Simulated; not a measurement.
Method: DFT PBE, scalar-relativistic, plane waves, PAW. Settings: cutoff 420 eV, Γ-centred meshes no coarser than 0.19 Å⁻¹ for metals and 0.3 Å⁻¹ for insulators (2π included), Gaussian smearing.

Temperature and zero-point effects are left out. Larger cells and other orderings weren't all tried, so the list isn't exhaustive. The k mesh leaves about 4 meV/atom of noise in metals. No run is spin-polarised.

3 distinct structures were compared, and only named types are asked about.

Question: Which is lower for Sn3Pd, the Cu3Au (L1_2) or the BiF3 (D0_3) structure, and by how much?

Answer: The Cu3Au (L1_2) structure, by 21 meV/atom. It takes 23.6 Å³/atom against 23.7.

Cost: 5 of the runs behind this (PBE cell relaxation) took 4.3 s to 4.1 min of wall time each (median 54 s), on 1 to 4 threads of Arm Neoverse V1 or Intel Xeon Platinum 8488C (Sapphire Rapids). Shared hosts; development build.
